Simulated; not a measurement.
# AsP (R3m): notebook

Runs on AsP. Level: HSE06 form with a typed share of exact exchange. Tasks: single point.

Program: an electronic-structure code. These are calculated values, not measurements. Logs are shortened: lines on timing, memory, paths and dates and some standing lists are left out, and cuts for length are marked.

**1. The crystal as given**

It takes space group R3m (No. 160, trigonal). The conventional cell has a = 3.685 Å, b = 3.685 Å, c = 9.979 Å, α = 90.00°, β = 90.00°, γ = 120.00°. As (site symmetry 3m) has 3 P at 2.45 Å as nearest neighbours. Around P (site symmetry 3m) lie 3 As at 2.45 Å.

The cell comes from a database or a generator and needn't be the stable form of this composition.

**2. Single point, HSE06 form with a typed share of exact exchange**

Input file input.yaml:

```yaml
crystal:
  lattice:
    - [1.8426322155, 1.0638442056, 3.3262746275]
    - [-1.8426322155, 1.0638442056, 3.3262746275]
    - [0.0, -2.1276884113, 3.3262746275]
  atoms:
    - { symbol: As, position: [0.772523, 0.772523, 0.772523] }
    - { symbol: P, position: [0.227477, 0.227477, 0.227477] }
hamiltonian:
  xc: { exchange: pbe, correlation: pbe, exx: { coeff: 0.25, omega: 0.4 } }
  pseudopotentials: { kind: paw }
kpoints:
  mp_grid: { grid: [5, 5, 5] }
scf:
  occupations: { method: fermi_dirac, width: 0.05 }
output:
  forces: true
  stress: true
  eigenvalues: true
  write_density: true
  write_potential: true
  elf: true
  volumetric_format: npy
```

Potentials or basis: built-in PAW.

Started as:

```
> dft run input.yaml --threads 2 --pin off --max-ram 5632MiB --backend cpu --events-out ev --progress --plain --runs-dir out
```

Standard output:

```text
Warning: output.stress: scf.convergence.dr2_threshold = 1e-7 eV (the SCF's general default) is looser than the 2e-10 eV advised for a printed stress (1e-10 eV for each atom of the cell: 2). What an SCF threshold leaves in a stress goes as its square root, and in the free energy as the threshold itself, and one threshold admits the most on a small cell: of the crystals measured, under no hybrid functional and no lock of the moments, on runs that ended without the residual-converged pass, on stresses that held no estimate of that error, the worst erred by over 100 MPa in a component at 1e-7 eV an atom and by under 5 at 1e-10. Set scf.convergence.dr2_threshold to 2e-10 eV or tighter. The threshold is an SCF's pass mark: one that does not reach it within its budget of iterations ends unconverged, or closes short of it on a stop that the run arms, and scf.convergence.dr2_threshold's page says what that costs each kind of run
Warning: output.stress: scf.exx.energy_threshold = 1e-6 eV is looser than the 2e-8 eV advised for a stress under a hybrid functional (1e-8 eV for each atom of the cell: 2). Every SCF of the exchange loop can meet its threshold on dr2 while the loop round them stops early: no threshold on dr2 bounds what that leaves in the stress. Set scf.exx.energy_threshold to 2e-8 eV or tighter. The threshold is the loop's pass mark: a loop that does not reach it within its budget of cycles ends unconverged, and scf.exx.energy_threshold's page has the law
Warning: RAYON_NUM_THREADS=2 ignored (pool sized by the plan → 2); use --threads N
Engine: dft, x86_64-unknown-linux-gnu
Pseudopotentials: kind: paw
Pseudopotential: As, paw, valence charge 15, recommended cutoff 420 eV (normal), As.paw
Pseudopotential: P, paw, valence charge 5, recommended cutoff 420 eV (normal), P.paw
Functional definition: unnamed
  parameter a_1 = 0.25
  parameter omega_1 = 0.4/angstrom
  exchange = pbe_x + (-a_1)*pbe_x_sr(omega_1) + a_1*exact_x_sr(omega_1)
  correlation = pbe_c
Crystal: 2 atoms, lattice volume = 39.122 Å³
Basis set: ecut = 420 eV, 773 PW (Γ), exchange–correlation on 54×54×54 points (8 copies of the dense FFT grid, shifted against one another)
Bands: 14, of which v1, the nominal top of the filled ones, is band 10 counted from 1 (9 counted from 0)
Symmetry: 6 space group operations
Space group: R3m (ITA 160), of the structure as read, at distance tolerance 3.4e-5 Å
k-points: 19 of 125 (time reversal used)
Non-local potential: As, projectors of the file, l = 0: 2, l = 1: 2, l = 2: 3, l = 3: 1
Non-local potential: P, projectors of the file, l = 0: 2, l = 1: 2, l = 2: 2
PAW form: soft (Blöchl's): semilocal exchange-correlation on the pseudo side does not see the compensation charge
PAW frozen core: As, regenerated for the run's functional, and the local potential with it (the file was generated under x = pbe(κ = 0.804, μ = 0.2195149727645171), c = pbe(β = 0.06672455060314922))
PAW frozen core: P, regenerated for the run's functional, and the local potential with it (the file was generated under x = pbe(κ = 0.804, μ = 0.2195149727645171), c = pbe(β = 0.06672455060314922))
PAW one-centre angular grid: As, 590 points (default); XC on 64 Gauss nodes
PAW one-centre angular grid: P, 110 points (default); XC on 64 Gauss nodes
Initial density: superposition of atomic densities (neutral atoms: chi_scale 0, normalization atom), corrected by the library's trained network
Initial wavefunctions: pseudopotential atomic-orbital guess
Functional: x = pbe(κ = 0.804, μ = 0.2195149727645171), c = pbe(β = 0.06672455060314922), warm-up for x = pbe(κ = 0.804, μ = 0.2195149727645171) + 0.25 (exact − pbe) at short range (hse, ω = 0.4 Å⁻¹), c = pbe(β = 0.06672455060314922)
SCF iter   1: F=—  HF=-5611.739069 eV  |F-HF|=—  |Δ(HF+E_count)|=         —  Δρ=2.40e-3  dr2=2.65e-3  ethr=1.77e-3  ⟨swp⟩=8.1  Hψ=1152  notcnv=0
preconditioner: auto → none  [insulator: Δε(μ)=0.327 eV  Ē_g=10.272 eV  σ=0.050 eV  W_gap=0.93  n_scr=14 (ndim 8)  ℏωp=18.8 eV  f_vac=0.000  D(μ)=0.14/eV (n_scr^D=0)]
SCF iter   2: F=—  HF=-5611.738703 eV  |F-HF|=—  |Δ(HF+E_count)|=   3.66e-4  Δρ=9.53e-4  dr2=3.09e-4  ethr=1.32e-5  ⟨swp⟩=3.6  Hψ=617  notcnv=0  defer=9
SCF iter   3: F=—  HF=-5611.738770 eV  |F-HF|=—  |Δ(HF+E_count)|=   6.73e-5  Δρ=3.29e-4  dr2=3.49e-5  ethr=1.55e-6  ⟨swp⟩=2.9  Hψ=488  notcnv=0  defer=4
iter 4 solved again at ethr=2.54e-9 eV; its pass at ethr=1.74e-7 eV (dr2=5.07e-7 eV) is discarded
SCF iter   4: F=-5611.738786 eV  HF=-5611.738790 eV  |F-HF|=3.99e-6  |Δ(HF+E_count)|=   2.02e-5  Δρ=4.68e-5  dr2=4.99e-7  ethr=2.54e-9  ⟨swp⟩=2.8  Hψ=1176  notcnv=0
SCF 1 stopped early in 4 iterations: F = -5611.738786 eV  dr2 = 4.99e-7
Initial density: handed on by an earlier stage of this run
Initial wavefunctions: those handed on with the density
Functional: x = pbe(κ = 0.804, μ = 0.2195149727645171) + 0.25 (exact − pbe) at short range (hse, ω = 0.4 Å⁻¹), c = pbe(β = 0.06672455060314922)
Exchange kernel: α = 0.2500, screened, ω = 0.4000 Å⁻¹, Wigner–Seitz truncation, v(0) = 282.7364 eV·Å³, q-mesh 5×5×5, nearest image of the exchange supercell L = 18.43 Å, pair-density grid 15×15×15, without the augmentation charges, whose exchange is taken in its separable form by FFT convolution over the k-point mesh (sized by the pseudopotential files, 24×24×24 at the most), smooth part of the exact exchange by density-matrix convolution
Frozen-core exchange: fock
SCF iter   1: F=—  HF=-5613.193257 eV  |F-HF|=—  |Δ(HF+E_count)|=         —  Δρ=5.41e-3  dr2=7.02e-3  ethr=2.49e-8  ⟨swp⟩=9.6  Hψ=1591  notcnv=0
preconditioner: auto → none  [insulator: Δε(μ)=0.373 eV  Ē_g=11.180 eV  σ=0.050 eV  W_gap=0.95  n_scr=14 (ndim 8)  ℏωp=18.8 eV  f_vac=0.000  D(μ)=0.09/eV (n_scr^D=0)]
SCF iter   2: F=—  HF=-5613.185338 eV  |F-HF|=—  |Δ(HF+E_count)|=   7.92e-3  Δρ=2.46e-3  dr2=2.32e-3  ethr=2.49e-8  ⟨swp⟩=5.0  Hψ=1168  notcnv=0
SCF iter   3: F=—  HF=-5613.184863 eV  |F-HF|=—  |Δ(HF+E_count)|=   4.75e-4  Δρ=9.69e-4  dr2=4.96e-4  ethr=2.49e-8  ⟨swp⟩=4.9  Hψ=894  notcnv=0
SCF iter   4: F=—  HF=-5613.187955 eV  |F-HF|=—  |Δ(HF+E_count)|=   3.09e-3  Δρ=8.34e-4  dr2=1.32e-4  ethr=2.49e-8  ⟨swp⟩=4.5  Hψ=958  notcnv=0
SCF iter   5: F=—  HF=-5613.187899 eV  |F-HF|=—  |Δ(HF+E_count)|=   5.58e-5  Δρ=1.66e-4  dr2=1.31e-5  ethr=2.49e-8  ⟨swp⟩=4.0  Hψ=764  notcnv=0
SCF iter   6: F=—  HF=-5613.187945 eV  |F-HF|=—  |Δ(HF+E_count)|=   4.60e-5  Δρ=1.14e-4  dr2=5.79e-6  ethr=2.49e-8  ⟨swp⟩=3.5  Hψ=572  notcnv=0
SCF iter   7: F=-5613.187943 eV  HF=-5613.187943 eV  |F-HF|=8.42e-8  |Δ(HF+E_count)|=   1.67e-6  Δρ=1.86e-5  dr2=5.78e-7  ethr=2.49e-8  ⟨swp⟩=3.0  Hψ=515  notcnv=0
SCF 2 stopped early in 7 iterations: F = -5613.187943 eV  dr2 = 5.78e-7
  Residual-converged pass: ⟨swp⟩=4.0  Hψ=734  notcnv=0  max |occ|·‖R‖ = 6.6e-6 eV (tolerance 6.7e-6 eV)  dr2=5.87e-7  dr2_onsite=1.14e-8  max |Δocc| = 2.3e-10
hybrid outer 1: dexx = +3.764e-3 eV, tail = 3.78e-5 eV
Exchange kernel: α = 0.2500, screened, ω = 0.4000 Å⁻¹, Wigner–Seitz truncation, v(0) = 282.7364 eV·Å³, q-mesh 5×5×5, nearest image of the exchange supercell L = 18.43 Å, pair-density grid 15×15×15, without the augmentation charges, whose exchange is taken in its separable form by FFT convolution over the k-point mesh (sized by the pseudopotential files, 24×24×24 at the most), smooth part of the exact exchange by density-matrix convolution
Frozen-core exchange: fock
SCF iter   1: F=—  HF=-5613.188127 eV  |F-HF|=—  |Δ(HF+E_count)|=         —  Δρ=4.31e-5  dr2=4.97e-7  ethr=9.44e-7  ⟨swp⟩=3.3  Hψ=571  notcnv=0
preconditioner: auto → none  [insulator: Δε(μ)=0.375 eV  Ē_g=11.189 eV  σ=0.050 eV  W_gap=0.95  n_scr=14 (ndim 8)  ℏωp=18.8 eV  f_vac=0.000  D(μ)=0.09/eV (n_scr^D=0)]
SCF iter   2: F=—  HF=-5613.188127 eV  |F-HF|=—  |Δ(HF+E_count)|=   3.78e-7  Δρ=1.21e-5  dr2=4.88e-8  ethr=2.29e-9  ⟨swp⟩=4.0  Hψ=759  notcnv=0
SCF iter   3: F=—  HF=-5613.188127 eV  |F-HF|=—  |Δ(HF+E_count)|=   1.67e-7  Δρ=5.96e-6  dr2=1.08e-8  ethr=1.01e-10  ⟨swp⟩=4.0  Hψ=836  notcnv=0
SCF iter   4: F=—  HF=-5613.188127 eV  |F-HF|=—  |Δ(HF+E_count)|=  9.51e-10  Δρ=1.02e-6  dr2=8.23e-10  ethr=2.90e-11  ⟨swp⟩=2.0  Hψ=494  notcnv=0
SCF iter   5: F=-5613.188127 eV  HF=-5613.188127 eV  |F-HF|=1.48e-9  |Δ(HF+E_count)|=   5.01e-9  Δρ=8.49e-7  dr2=4.15e-10  ethr=1.12e-12  ⟨swp⟩=4.2  Hψ=778  notcnv=0
SCF 3 converged in 5 iterations: F = -5613.188127 eV  dr2 = 4.15e-10
  Residual-converged pass: ⟨swp⟩=2.1  Hψ=455  notcnv=0  max |occ|·‖R‖ = 4.0e-7 eV (tolerance 4.4e-7 eV)  dr2=4.15e-10  dr2_onsite=1.81e-9  max |Δocc| = 1.0e-13
hybrid outer 2: dexx = +2.720e-7 eV, tail = 1.49e-8 eV, Δε = 1.90e-3 eV (about 7.93e-5 eV left of the loop's levels), ΔF = 3.44e-3 eV/Å (tail 6.54e-4)
hybrid SCF converged: 2 outer / 12 inner (+4 warm-up), last move |dexx| = 2.72e-7 eV, tail = 1.49e-8 eV
Stability not checked: this state was not tested for a lower state beside it, because the functional holds exact exchange (a hybrid, or Hartree-Fock), whose exchange loop this test does not read (fock_operator; see scf.lower_state_search)
Free energy (F): -5613.188127 eV
Frozen-core exchange: fock
Harris-Foulkes:  -5613.188127 eV  (|F-HF|=1.48e-9)
Internal energy: -5613.187074 eV  (E = F + TS)
E sigma→0 (E₀):  -5613.187601 eV
Entropy (-TS):   -0.001053 eV (-0.526 meV/atom)
Fermi energy:    10.035174 eV
--- Per-component energies (eV) ---
  E_band       = -274.346363
  E_kinetic    = 169.345737
  E_local      = -1877.994716  (includes V_loc(G=0)·N_el)
  E_nonlocal   = -637.766239
  E_hartree    = 1013.296789
  E_xc         = -117.870662
  E_vxc        = -115.966881  (∫ρ·V_xc dr)
  E_exx        = -61.879206  (= α·E_x^exact, valence–valence)
  E_paw        = -2363.918077  (= ΣΔE_a)
  E_vpaw       = 285.200959  (= ΣTr[D̂ρ^β])
  E_aug_tail   = 0.000011  (compensation charges beyond the density's cutoff)
  E_ewald      = -1735.553768
  E_core_change = -0.846945  (= ΣΔE_core)
  E_smearing   = -0.001053  (= −TS)
  E_closure    = -0.000000  (closes the sum)
  Σ components = -5613.188127   (vs F -5613.188127, Δ=9.09e-13)
--- Forces (eV/Å), atoms counted from 1 ---
  atom   1  As     0.00000000    -0.00000000     0.44681638
  atom   2  P      0.00000000     0.00000000    -0.44663027
  max |Σ_I F_I| component: 1.86e-4 eV/Å
--- Stress (GPa, compression-positive) ---
       -2.853825       0.000000      -0.000000
        0.000000      -2.853825      -0.000000
       -0.000000      -0.000000      -2.372039
  P = ⅓ Tr σ = -2.6932 GPa (-26.932 kbar)
--- Band table (eV; the first three rows and the last of 19) ---
  k-point 0: bands = ["-30.1253", "-30.1253", "-30.0938", "-30.0938", "-30.0800", "-6.7717", "4.5865", "7.0544", "7.2575", "7.2575", "11.7402", "13.0518", "13.0518", "16.5304"]
  k-point 1: bands = ["-30.1255", "-30.1241", "-30.0940", "-30.0940", "-30.0792", "-6.1576", "2.2371", "6.8467", "6.9383", "8.0860", "11.6795", "12.3569", "12.4110", "15.5998"]
  k-point 2: bands = ["-30.1257", "-30.1222", "-30.0943", "-30.0943", "-30.0779", "-4.4031", "-1.2122", "6.5454", "6.7935", "9.0154", "10.2227", "10.6062", "11.1689", "18.0352"]
  k-point 18: bands = ["-30.1258", "-30.1244", "-30.0933", "-30.0929", "-30.0786", "-4.5323", "-0.8171", "4.2188", "6.5022", "8.3640", "11.7577", "12.2231", "14.6261", "17.4763"]
```

It took 24 s on 2 threads of Intel Xeon at 2.70GHz, shared host; peak memory 0.89 GiB.

What came out:

```
Free energy            : -5613.1881 eV
Pressure               : -2.7 GPa
Largest force          : 0.447 eV/Å
Band gap on the k mesh : 0.38 eV, indirect (least direct gap 0.90 eV)
```

Forces on the atoms (eV/Å):
```
As   0.000  0.000  0.447
P    0.000  0.000 -0.447
```

Levels at points of the mesh, in eV from the valence-band top:
```tsv
k point	band 7	band 8	band 9	band 10	band 11	band 12	band 13	band 14
(0.00, 0.00, 0.00)	-5.26	-2.79	-2.59	-2.59	1.89	3.20	3.20	6.68
```

Caveat: odd divisions of the mesh miss points on the zone boundary, where band edges often lie, so the gap on the mesh can be too wide; the PAW data sets come from PBE, with cores solved anew for the run's functional, which leaves a small shift of forces and pressure; the thresholds are loose for stress. A k mesh can miss the band edges.

**3. Single point, HSE06 form with a typed share of exact exchange**

Changes to input.yaml since step 2:

```diff
@@ -9,3 +9,3 @@
 hamiltonian:
-  xc: { exchange: pbe, correlation: pbe, exx: { coeff: 0.25, omega: 0.4 } }
+  xc: { exchange: pbe, correlation: pbe, exx: { coeff: 0.25, omega: 0.6 } }
   pseudopotentials: { kind: paw }
```

Potentials or basis: built-in PAW.

Started as:

```
> dft run input.yaml --threads 2 --pin off --max-ram 5632MiB --backend cpu --events-out ev --progress --plain --runs-dir out
```

Standard output:

```text
Warning: output.stress: scf.convergence.dr2_threshold = 1e-7 eV (the SCF's general default) is looser than the 2e-10 eV advised for a printed stress (1e-10 eV for each atom of the cell: 2). What an SCF threshold leaves in a stress goes as its square root, and in the free energy as the threshold itself, and one threshold admits the most on a small cell: of the crystals measured, under no hybrid functional and no lock of the moments, on runs that ended without the residual-converged pass, on stresses that held no estimate of that error, the worst erred by over 100 MPa in a component at 1e-7 eV an atom and by under 5 at 1e-10. Set scf.convergence.dr2_threshold to 2e-10 eV or tighter. The threshold is an SCF's pass mark: one that does not reach it within its budget of iterations ends unconverged, or closes short of it on a stop that the run arms, and scf.convergence.dr2_threshold's page says what that costs each kind of run
Warning: output.stress: scf.exx.energy_threshold = 1e-6 eV is looser than the 2e-8 eV advised for a stress under a hybrid functional (1e-8 eV for each atom of the cell: 2). Every SCF of the exchange loop can meet its threshold on dr2 while the loop round them stops early: no threshold on dr2 bounds what that leaves in the stress. Set scf.exx.energy_threshold to 2e-8 eV or tighter. The threshold is the loop's pass mark: a loop that does not reach it within its budget of cycles ends unconverged, and scf.exx.energy_threshold's page has the law
Warning: RAYON_NUM_THREADS=2 ignored (pool sized by the plan → 2); use --threads N
[... 6 set-up lines as earlier in the session ...]
  parameter omega_1 = 0.6/angstrom
[... 2 set-up lines as earlier in the session ...]
Crystal: 2 atoms, lattice volume = 39.122 Å³
Basis set: ecut = 420 eV, 773 PW (Γ), exchange–correlation on 54×54×54 points (8 copies of the dense FFT grid, shifted against one another)
Bands: 14, of which v1, the nominal top of the filled ones, is band 10 counted from 1 (9 counted from 0)
[... 2 set-up lines as earlier in the session ...]
k-points: 19 of 125 (time reversal used)
[... 1 set-up line as earlier in the session ...]
[... 62 lines left out ...]
  E_exx        = -55.516887  (= α·E_x^exact, valence–valence)
  E_paw        = -2366.478041  (= ΣΔE_a)
  E_vpaw       = 281.773675  (= ΣTr[D̂ρ^β])
  E_aug_tail   = 0.000011  (compensation charges beyond the density's cutoff)
  E_ewald      = -1735.553768
  E_core_change = -0.887680  (= ΣΔE_core)
  E_smearing   = -0.001266  (= −TS)
  E_closure    = 0.000000  (closes the sum)
  Σ components = -5613.129359   (vs F -5613.129359, Δ=9.09e-13)
--- Forces (eV/Å), atoms counted from 1 ---
  atom   1  As     0.00000000    -0.00000000     0.38540692
  atom   2  P      0.00000000     0.00000000    -0.38526387
  max |Σ_I F_I| component: 1.43e-4 eV/Å
--- Stress (GPa, compression-positive) ---
       -2.053994       0.000000      -0.000000
        0.000000      -2.053994      -0.000000
       -0.000000      -0.000000      -1.972787
  P = ⅓ Tr σ = -2.0269 GPa (-20.269 kbar)
--- Band table (eV; the first three rows and the last of 19) ---
  k-point 0: bands = ["-29.7265", "-29.7265", "-29.6970", "-29.6970", "-29.6841", "-6.3128", "4.7078", "7.1802", "7.3744", "7.3744", "11.6788", "12.9520", "12.9520", "16.4006"]
  k-point 1: bands = ["-29.7266", "-29.7253", "-29.6971", "-29.6971", "-29.6833", "-5.7125", "2.4488", "6.9739", "7.0636", "8.1594", "11.6178", "12.2722", "12.3267", "15.4983"]
  k-point 2: bands = ["-29.7268", "-29.7235", "-29.6974", "-29.6974", "-29.6820", "-4.0024", "-0.8914", "6.6829", "6.9268", "9.0573", "10.2023", "10.5591", "11.1127", "17.8957"]
  k-point 18: bands = ["-29.7270", "-29.7256", "-29.6965", "-29.6961", "-29.6827", "-4.1396", "-0.4908", "4.4068", "6.6332", "8.4087", "11.6990", "12.1630", "14.5069", "17.3433"]
```

v_z.tsv:

```text
# z_ang	v_es[eV]	v_tot[eV]
# format = dft-planar-average/11
# xc	{"exchange":"pbe","correlation":"pbe","exx":{"coeff":0.25,"omega":0.6}}
# density_cutoff_ev	1680
# datasets	As=:simpson_from_first_knot:soft:fock:shift=0	P=:simpson_from_first_knot:soft:fock:shift=0
# lattice	1.842632215	1.063844206	3.326274628
# lattice	-1.842632215	1.063844206	3.326274628
# lattice	0.000000000	-2.127688411	3.326274627
# sites	2
# site	33	0.000000000	-0.000000000	7.708870962
# site	15	0.000000000	-0.000000000	2.269952920
0.000000	4.852176e0	-4.379117e0
0.146243	4.253071e0	-4.938226e0
0.292486	3.585902e0	-5.565399e0
0.438729	2.839609e0	-6.288768e0
0.584973	2.126654e0	-6.995822e0
0.731216	1.651464e0	-7.454978e0
[... 19 lines left out ...]
3.656078	6.011663e0	-3.301097e0
3.802321	5.426944e0	-3.845085e0
```

Run time: 23 s. Hardware: 2 threads of Intel Xeon at 2.70GHz, shared host; peak memory 0.9 GiB.

What came out:

```
Free energy            : -5613.1294 eV
Pressure               : -2.0 GPa
Largest force          : 0.385 eV/Å
Band gap on the k mesh : 0.35 eV, indirect (least direct gap 0.88 eV)
```

Forces in eV/Å, atoms in the order of the input:
```
As   0.000  0.000  0.385
P    0.000  0.000 -0.385
```

Caveat: odd divisions of the mesh miss points on the zone boundary, where band edges often lie, so the gap on the mesh can be too wide; the PAW data sets come from PBE, with cores solved anew for the run's functional, which leaves a small shift of forces and pressure; the thresholds are loose for stress. A k mesh can miss the band edges.
